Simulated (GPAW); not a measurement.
The system is TbO2.

```xyz
3
Lattice="0.0000 2.6100 2.6100 2.6100 0.0000 2.6100 2.6100 2.6100 0.0000" Properties=species:S:1:pos:R:3 pbc="T T T"
Tb    0.0000    0.0000    0.0000
O     3.9150    3.9150    3.9150
O     1.3050    1.3050    1.3050
```

Base run:

```yaml
Program: GPAW 26.7.0
Functional: LDA
Potentials_or_basis: the program's PAW data sets (release 1.2.1) made for this functional
Cutoff: 800 eV
Basis: pw
k_mesh: 7 × 7 × 7
Occupations: fermi-dirac, width 0.05 eV
Spin: collinear spin, ferromagnetic start
Starting_moments: "[6.0, 0.0, 0.0] μB"
```

Its results: band gap on the k mesh 0.20 eV, indirect (least direct gap 0.27 eV); pressure 0.9 GPa; net moment 6.97 μB per cell; site moments Tb +6.21; O +0.22 μB.

Task: The run is repeated on the same cell with these changes: functional from LDA to r2SCAN; potentials or basis from the program's PAW data sets (release 1.2.1) made for this functional to GPAW PAW data sets (gpaw-data 1.2.1). What comes out?

Result: Band gap on the k mesh 0.74 eV, indirect (least direct gap 0.78 eV); pressure 7.8 GPa; net moment 7.00 μB per cell; site moments Tb +6.35; O +0.20 μB.

Caveats: one-centre terms of the f shell are cut off; the magnetic or orbital state may not be the lowest; spin-orbit coupling is left out, which moves the levels of the heavy elements; without U or exact exchange the f levels are misplaced, which can close gaps and shift moments and volumes; the PAW data sets were made with another functional, which shifts forces and pressure a little (some runs); the mesh misses the band edges, which the band path finds closer together (some runs).

Wall time of the runs with 3 atoms in the input: LDA band structure, 60 s; r2SCAN band structure, 2.6 min. They ran on one thread of AMD EPYC 9R45 (Zen 5). Each time covers all that its run computed. The hosts were shared, so the times are rough.
